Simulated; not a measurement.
Crystal: PbS.

```
CELL_PARAMETERS angstrom
2.11266 1.21975 3.45192
-2.11266 1.21975 3.45192
0.00000 -2.43949 3.45192
ATOMIC_POSITIONS crystal
Pb 0.98057 0.98057 0.98057
S 0.47504 0.47504 0.47504
```

The cell is a database's computed one.

Base run:

| Quantity | Value |
| --- | --- |
| Program | unnamed code |
| Functional | r2SCAN |
| Potentials or basis | all-electron LAPW, scalar-relativistic |
| Cutoff | 179 eV (chosen from the basis error) |
| Basis error allowed | 0.001 eV/atom |
| k mesh | 8 × 8 × 8 |
| Occupations | fermi-dirac, width 0.05 eV |
| Spin | no spin polarisation |

Its results: band gap on the k mesh 0.71 eV, direct; pressure 0.0 GPa; largest force 0.010 eV/Å.

Problem. The run is repeated on the same cell with these changes: functional from r2SCAN to LDA. What comes out?

Solution. Band gap on the k mesh 0.32 eV, direct; pressure -3.7 GPa; largest force 0.005 eV/Å.

r2SCAN gives the wider gap, since meta-GGAs in the generalised Kohn-Sham scheme recover part of the derivative discontinuity.

Caveats: spin-orbit coupling is left out, which as a rule narrows the gap of such compounds by several tenths of an eV.

Wall-clock times with 2 atoms in the input: LDA band structure, 16 s; r2SCAN band structure, 21 s. They ran on one thread of Intel Xeon Platinum 8488C (Sapphire Rapids). This isn't a like-for-like benchmark. The hosts were shared, and the program was a development build.
